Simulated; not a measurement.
Random displacements in GaN

All numbers below come from DFT r2SCAN, scalar-relativistic, plane waves, PAW. The runs took a 350 eV cutoff, a Γ-centred 6×6×4 mesh and Gaussian smearing (0.05 eV). The mesh is coarse. The cutoff lies under the one recommended for these potentials. No spin polarisation. Energies are free energies at this smearing, counted from the undisturbed cell; pressure is positive in compression.

The undisturbed cell (as given, not relaxed at this level):

```
CELL_PARAMETERS angstrom
3.18000 0.00000 0.00000
-1.59000 2.75396 0.00000
0.00000 0.00000 5.16600
ATOMIC_POSITIONS crystal
Ga 0.33333 0.66667 0.00000
Ga 0.66667 0.33333 0.50000
N 0.33333 0.66667 0.37500
N 0.66667 0.33333 0.87500
```

The atoms are displaced (Å, in the unstrained cell):

```csv
atom,ux,uy,uz
Ga1,-0.172,0.110,-0.066
Ga2,0.457,0.236,0.057
N3,-0.098,-0.310,0.020
N4,-0.187,-0.036,-0.011
```

Strain (Voigt, engineering shear): (-0.0061, -0.0671, 0.0356, 0.1465, 0.0201, -0.0657).

Problem. What are the energy change, the stress and the forces?

Solution. ΔE = 3424.0 meV/atom; stress (xx, yy, zz, yz, xz, xy; compression positive) (181.85, 74.89, 72.12, -48.99, -121.76, 54.72) GPa; gap on the mesh 1.67 eV.
| atom | Fx (eV/Å) | Fy | Fz |
| --- | --- | --- | --- |
| Ga1 | 0.86 | -8.81 | 4.08 |
| Ga2 | -50.42 | -12.67 | 32.01 |
| N3 | 49.56 | 12.93 | -33.29 |
| N4 | 0.00 | 8.54 | -2.80 |

Cost: 1 run of about 0.33 core-minutes, on Intel Xeon Processor @ 2.70GHz (shared hosts).